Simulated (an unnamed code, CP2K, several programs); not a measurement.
Energy against volume for ZnCdSeS (P3m1) from a database of computed structures, at fixed shape and fractional coordinates, computed by several methods (PBE and r2SCAN, where shown, with plane waves in the unnamed code); the cell shown is that of r2SCAN. With free coordinates or axes held, a curve is too stiff, and on another method's shape its minimum isn't the method's own volume. The symmetry is P3m1 (No. 156, trigonal); conventional cell a = 4.043 Å, c = 6.773 Å, 23.97 Å³ an atom. Zn has 3 S at 2.43 Å and 1 Se at 2.45 Å; Cd has 1 S at 2.53 Å and 3 Se at 2.59 Å; Se has 1 Zn at 2.45 Å and 3 Cd at 2.59 Å; S has 3 Zn at 2.43 Å and 1 Cd at 2.53 Å. The values are computed, spin-unpolarised, and not measurements. Energies count from each curve's lowest point; fits are third-order Birch-Murnaghan.

```cif
data_structure
_symmetry_space_group_name_H-M 'P3m1'
_symmetry_Int_Tables_number 156
_cell_length_a 4.0429
_cell_length_b 4.0429
_cell_length_c 6.7730
_cell_angle_alpha 90.000
_cell_angle_beta 90.000
_cell_angle_gamma 120.000
_cell_volume 95.88
loop_
_atom_site_label
_atom_site_type_symbol
_atom_site_symmetry_multiplicity
_atom_site_Wyckoff_symbol
_atom_site_fract_x
_atom_site_fract_y
_atom_site_fract_z
_atom_site_occupancy
Zn1 Zn 1 b 0.33333 0.66667 0.99046 1
Cd1 Cd 1 a 0.00000 0.00000 0.51828 1
Se1 Se 1 b 0.33333 0.66667 0.35146 1
S1 S 1 a 0.00000 0.00000 0.89180 1
```

Q: PBE, on the shape of its own relaxed cell, gives

| V (Å³/atom) | E (meV/atom) |
| --- | --- |
| 23.242 | 17.10 |
| 23.984 | 4.03 |
| 24.725 | 0.00 |
| 25.467 | 3.59 |
| 26.209 | 13.63 |

What equilibrium volume and bulk modulus follow?

A: V₀ = 24.73 Å³ an atom and B₀ = 55 GPa.

r2SCAN, on the shape of its own relaxed cell:
```
V (Å³/atom)  E (meV/atom)
     22.531         18.83
     23.250          4.42
     23.969          0.00
     24.688          4.04
     25.407         15.27
```
V₀ = 23.97 Å³ an atom and B₀ = 63 GPa.

light PBE (260 eV and a coarse mesh), on the shape of the cell shown:
```
V (Å³/atom)  E (meV/atom)
     22.051         63.14
     23.010         29.37
     23.969          0.00
     24.928          7.54
     25.886          4.94
     26.845         24.21
```
The points scatter about the fit by more than 0.3 meV an atom, since at so low a cutoff the number of plane waves jumps with the volume, so no fit is quoted.

Q: PBE/SZV (CP2K), on the shape of the cell shown, gives
```csv
V (Å³/atom),E (meV/atom)
21.093,159.98
22.531,53.25
23.969,4.88
25.407,0.00
26.845,26.50
```
What equilibrium volume and bulk modulus follow?

A: V₀ = 24.87 Å³ an atom and B₀ = 68 GPa.

PBE/DZVP (CP2K), on the shape of the cell shown:

| V (Å³/atom) | E (meV/atom) |
| --- | --- |
| 21.093 | 140.04 |
| 22.531 | 48.85 |
| 23.969 | 6.34 |
| 25.407 | 0.00 |
| 26.845 | 19.55 |

V₀ = 24.99 Å³ an atom and B₀ = 55 GPa.

Wall time of the runs with 4 atoms in the input, where recorded: PBE single point in the unnamed code (11 runs), 1.5 to 4.4 s each; r2SCAN single point in the unnamed code (5 runs), 10 to 12 s each. They ran on 2 threads of Arm Neoverse V1. The hosts were shared, and the unnamed code was a development build.
